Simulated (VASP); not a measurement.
Runs of VASP 6.6.1 on EuS. Symmetry: Fm-3m, No. 225, cubic system. The conventional cell has a = 5.957 Å, b = 5.957 Å, c = 5.957 Å, α = 90.00°, β = 90.00°, γ = 90.00°. Eu (site symmetry m-3m) is surrounded by 6 S at 2.98 Å. Around S (site symmetry m-3m) lie 6 Eu at 2.98 Å. 

| task | level | spin | cell | k mesh | cutoff (eV) | gap on the mesh (eV) | pressure (GPa) | moment (μB) | relaxed volume (Å³/atom) |
| --- | --- | --- | --- | --- | --- | --- | --- | --- | --- |
| relaxation of cell and atoms | revPBE | collinear, ferromagnetic start | relaxed | 8 × 8 × 8 | 600 | none | 0.1 | 6.98 | 25.75 |
| band structure | revPBE | collinear, ferromagnetic start | as given | 8 × 8 × 8 | 520 | - | (b) | 6.99 | - |
| band structure | BLYP | collinear, ferromagnetic start | as given | 8 × 8 × 8 | 520 | - | 0.5 | 6.97 | - |
| relaxation of cell and atoms | BLYP | collinear, ferromagnetic start | relaxed | 8 × 8 × 8 | 600 | none | 0.0 | 6.98 | 26.77 |
| band structure | PBEsol | collinear, ferromagnetic start, SOC | as given | 6 × 6 × 6 | 520 | - | -5.9 | 6.91 | - |
| band structure | PW91 | collinear, ferromagnetic start | as given | 8 × 8 × 8 | 520 | - | - | 6.97 | - |
| relaxation of cell and atoms | RPBE | collinear, ferromagnetic start | relaxed | 8 × 8 × 8 | 600 | none | 0.0 | 6.99 | (a) |
| band structure | RPBE | collinear, ferromagnetic start | as given | 8 × 8 × 8 | 520 | - | - | 6.99 | - |

Alike in all rows: potentials or basis VASP PAW PBE potentials, release 64 (Eu, S); smearing fermi-dirac 0.05 eV.

Problem. Estimate the missing entries.

Solution. (a) 26.13; (b) -1.0.

Caveats: the PAW data sets were made with another functional, which shifts forces and pressure a little; a cell with one magnetic atom can't hold antiferromagnetic order, which such compounds often take; without U or exact exchange the f levels are misplaced, which can close gaps and shift moments and volumes; spin-orbit coupling is left out, which moves the levels of the heavy elements (some runs).

A k mesh can miss the band edges, and rows without SOC leave out spin-orbit coupling on Eu.

A gap of «none» marks a metal or a gap under the smearing width.

Runs at the PBE level aren't shown here.

Timing: 8 timed runs behind this (inputs of 2 atoms) needed 2.6 to 16 min of wall time each (median 5.4 min), on one MPI rank of AMD EPYC 9R45 (Zen 5). Of these: RPBE cell relaxation, 2.6 min; BLYP cell relaxation, 2.6 min; BLYP band structure, 4.8 min; revPBE cell relaxation, 6.1 min; PBEsol band structure with spin-orbit coupling, 15 min; PW91 band structure, 16 min. Launch command of the longest: `mpirun -np 1 vasp_std > vasp.out`. This isn't a like-for-like benchmark. The hosts were shared, so the times are rough.
